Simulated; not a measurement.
VO₂F: field gradients at two levels of theory

Cell: a computed structure from the Materials Project (it need not be an observed phase).

```xyz
16
Lattice="5.1625 0.0000 0.0000 2.5113 4.5994 0.0000 2.2777 1.2720 8.7115" Properties=species:S:1:pos:R:3 pbc="T T T"
V     2.4419    1.4476    8.6440
V     7.5762    4.6664    6.4419
V     4.8595    3.1787    4.3090
V     2.4350    1.6704    2.1186
O     8.5121    5.4187    7.6500
O     7.8556    2.7521    7.6837
O     5.3658    4.4071    3.3259
O     4.5736    1.3118    5.4636
O     2.0935    2.9294    1.1200
O     3.8024    3.9837    5.4379
O     1.4209    0.3415    1.1254
O     3.5449    2.4512    3.2532
F     6.4200    3.2370    5.4821
F     3.9999    1.0038    1.1071
F     6.1124    1.7943    3.2819
F     5.8998    4.7141    7.6039
```

Atoms are numbered from 1 in the order listed; like atoms form one site, named after its first atom.

First run. Computed with an electronic-structure code: DFT, PBE, plane waves and PAW, scalar-relativistic, 420 eV cutoff, Γ-centred 6×5×3 k-points, Fermi–Dirac smearing 0.02 eV.

```
site  atom  V_zz (10²¹ V/m²)     η
  V1     1              8.68  0.66
  V2     2             -5.67  0.82
  V4     4              8.39  0.50
  O5     5             -4.89  0.31
  O6     6              2.94  0.99
  O7     7              1.24  0.82
  O8     8             -3.08  0.56
  O9     9              2.52  0.93
 O10    10             -4.30  0.89
 O11    11             -5.96  0.05
 O12    12             -5.32  0.39
 F13    13             11.85  0.23
 F15    15             12.47  0.19
 F16    16             12.40  0.34
```

Second run. The same atoms and settings, except that the functional is PBEsol.

Question: What does the second run give?

Answer: 

| site | atom | V_zz | η | change of V_zz |
| --- | --- | --- | --- | --- |
| V1 | 1 | 8.76 | 0.64 | +0.08 |
| V2 | 2 | -5.68 | 0.83 | -0.01 |
| V4 | 4 | 8.46 | 0.49 | +0.07 |
| O5 | 5 | -4.78 | 0.32 | +0.11 |
| O6 | 6 | 2.97 | 0.91 | +0.03 |
| O7 | 7 | 1.27 | 0.81 | +0.03 |
| O8 | 8 | -2.97 | 0.65 | +0.11 |
| O9 | 9 | 2.56 | 0.82 | +0.04 |
| O10 | 10 | -4.18 | 0.85 | +0.12 |
| O11 | 11 | -5.86 | 0.07 | +0.10 |
| O12 | 12 | -5.19 | 0.35 | +0.13 |
| F13 | 13 | 11.91 | 0.23 | +0.06 |
| F15 | 15 | 12.51 | 0.19 | +0.04 |
| F16 | 16 | 12.46 | 0.34 | +0.06 |

The largest change of V_zz is on O12, from -5.32 to -5.19. In per cent, |V_zz| changes by 0 to +1 on V, -4 to +3 on O, 0 to +1 on F (all sites that start above 0.5). The table leaves out 2 of the 16 sites, with |V_zz| up to 15.11; their tensors move by 0.07 at most along any direction. The statements above cover all sites.

For the first run: At this cell the principal stresses reach 6 GPa in size with PBE, which can matter for small gradients. The largest force is 1.4 eV/Å, so the atoms aren't at the calculated equilibrium and relaxing them would move these values.
For the second run: At this cell the PBEsol pressure is -9 GPa, so with PBEsol the cell would shrink if it were relaxed. The largest force is 1.6 eV/Å, so the atoms aren't at the calculated equilibrium and relaxing them would move these values.

Time and hardware: of two timed runs behind this (inputs of 16 atoms), the shorter needed 1.9 min of wall time and the longer 2 min, on one thread of Arm Neoverse V2. Launch command: `dft run input.yaml --threads 1 --pin off --max-ram 2560MiB --backend cpu --events-out ev --progress --plain --runs-dir out`. The hosts were shared with other jobs. The program was a development build.
